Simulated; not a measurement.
Varying the input for CsPbF3

All trials start from this input:

```yaml
crystal:
  lattice:
    - [4.7748, 0.0, 0.0]
    - [0.0, 4.7748, 0.0]
    - [0.0, 0.0, 4.7748]
  atoms:
    - { symbol: Cs, position: [0.5, 0.5, 0.5] }
    - { symbol: Pb, position: [0.0, 0.0, 0.0] }
    - { symbol: F, position: [0.5, 0.0, 0.0] }
    - { symbol: F, position: [0.0, 0.5, 0.0] }
    - { symbol: F, position: [0.0, 0.0, 0.5] }
basis:
  ecutwfc: 420
kpoints:
  mp_grid: { grid: [4, 4, 4] }
hamiltonian:
  xc: pbe
scf:
  occupations: { method: gaussian, width: 0.1 }
output:
  forces: true
  stress: true
  eigenvalues: true
```

Command:

```bash
dft run input.yaml --threads 1 --pin off --max-ram 1331MiB --backend cpu --events-out ev --progress --plain --runs-dir out
```

The run converges in 6 SCF iterations on 10 irreducible k-points: pressure 3.89 GPa, gap on the sampled k-points 2.62 eV.

These settings were drawn at random to show what each does; none of the numbers is a converged property of the crystal. Each trial's input is given as a difference from the reference's; energies are extrapolated to zero smearing where there is one, and pressure is positive in compression. Charged cells sit in a uniform background, and their pressures hang on that convention.

Trial 1:

```diff
 kpoints:
-  mp_grid: { grid: [4, 4, 4] }
+  mp_grid: { grid: [1, 2, 1] }
 scf:
-  occupations: { method: gaussian, width: 0.1 }
+  occupations: { method: fixed }
+relax:
+  adjacent_minimum: "off"
+  f_tol: 0.02
+  max_steps: 10
```

The relaxation ends after 1 step and 8 SCF iterations, 0.00 meV per atom in free energy under its start, at 21.77 Å³/atom: energy 452 meV per atom below the reference, pressure 0.14 GPa, gap on the sampled k-points 4.85 eV. It warns that the SCF threshold is loose for the stress; that the mesh lowers the symmetry.

Trial 2 (volume scaled):

```diff
 crystal:
   lattice:
-    - [4.7748, 0.0, 0.0]
-    - [0.0, 4.7748, 0.0]
-    - [0.0, 0.0, 4.7748]
+    - [4.7906632395, 0.0, 0.0]
+    - [0.0, 4.7906632395, 0.0]
+    - [0.0, 0.0, 4.7906632395]
+total_charge: -1
```

The run converges in 9 SCF iterations on 10 irreducible k-points: pressure 4.47 GPa (with the neutralising background of the charged cell), no gap.

Trial 3:

```diff
 kpoints:
-  mp_grid: { grid: [4, 4, 4] }
+  mp_grid: { grid: [4, 1, 4], shift: [0.27, 0.87, 0.13] }
 hamiltonian:
-  xc: pbe
+  xc: pw92
 scf:
-  occupations: { method: gaussian, width: 0.1 }
+  occupations: { method: tetrahedron_uncorrected }
```

The run converges in 8 SCF iterations on 16 irreducible k-points: pressure -3.30 GPa, gap on the sampled k-points 4.01 eV. It warns that the printed bands weren't solved further after the SCF; that the mesh lowers the symmetry.

Trial 4:

```diff
 hamiltonian:
+  hubbard: { sites: [{ species: F, l: p, u_eff: 1.3 }], projectors: atomic }
```

The run converges in 8 SCF iterations on 10 irreducible k-points: pressure 3.68 GPa, gap on the sampled k-points 2.79 eV. Under a U the state reached may not be the lowest.

Trial 5 (origin moved):

```diff
 crystal:
   atoms:
-    - { symbol: Cs, position: [0.5, 0.5, 0.5] }
-    - { symbol: Pb, position: [0.0, 0.0, 0.0] }
-    - { symbol: F, position: [0.5, 0.0, 0.0] }
-    - { symbol: F, position: [0.0, 0.5, 0.0] }
-    - { symbol: F, position: [0.0, 0.0, 0.5] }
+    - { symbol: Cs, position: [0.839, 0.507, 0.7] }
+    - { symbol: Pb, position: [0.339, 0.007, 0.2] }
+    - { symbol: F, position: [0.839, 0.007, 0.2] }
+    - { symbol: F, position: [0.339, 0.507, 0.2] }
+    - { symbol: F, position: [0.339, 0.007, 0.7] }
 kpoints:
-  mp_grid: { grid: [4, 4, 4] }
+  mp_grid: { grid: [2, 2, 2], shift: [0.06, 0.16, 0.51] }
```

The run converges in 7 SCF iterations on 8 irreducible k-points: energy 9.61 meV per atom above the reference, pressure 3.99 GPa, gap on the sampled k-points 3.87 eV. It warns that the mesh lowers the symmetry.

Trial 6:

```diff
 basis:
-  ecutwfc: 420
+  ecutwfc: "23 Ry"
```

The run converges in 6 SCF iterations on 10 irreducible k-points: energy 257 meV per atom above the reference, pressure 3.81 GPa, gap on the sampled k-points 2.64 eV. It warns that the cutoff lies under the recommended one, 420 eV for these potentials.

Trial 7:

```diff
+total_charge: 0.1
 basis:
-  ecutwfc: 420
+  ecutwfc: 370
 scf:
-  occupations: { method: gaussian, width: 0.1 }
+  occupations: { method: methfessel_paxton, width: "0.01 Ry" }
+  lower_state_search: "off"
```

The run converges in 7 SCF iterations on 10 irreducible k-points: pressure 3.34 GPa (with the neutralising background of the charged cell), no gap. It warns that the cutoff lies under the recommended one, 420 eV for these potentials.

Trial 8:

```diff
 hamiltonian:
+  dispersion: d3bj
 scf:
-  occupations: { method: gaussian, width: 0.1 }
+  occupations: { method: methfessel_paxton, width: 0.15 }
```

The run converges in 6 SCF iterations on 10 irreducible k-points: pressure 2.91 GPa, gap on the sampled k-points 2.62 eV.

Cost: 9 timed runs behind this (inputs of 5 atoms) took 2.6 to 6 s of wall time each (median 3.8 s), on one thread (processor not recorded). Of these: PBE relaxation, 2.6 s; PBE single point (5 runs), 2.9 to 5.9 s each; PBE+D3(BJ) single point, 3.8 s; PBE+U single point, 5.7 s. This isn't a like-for-like benchmark. The program was a development build.
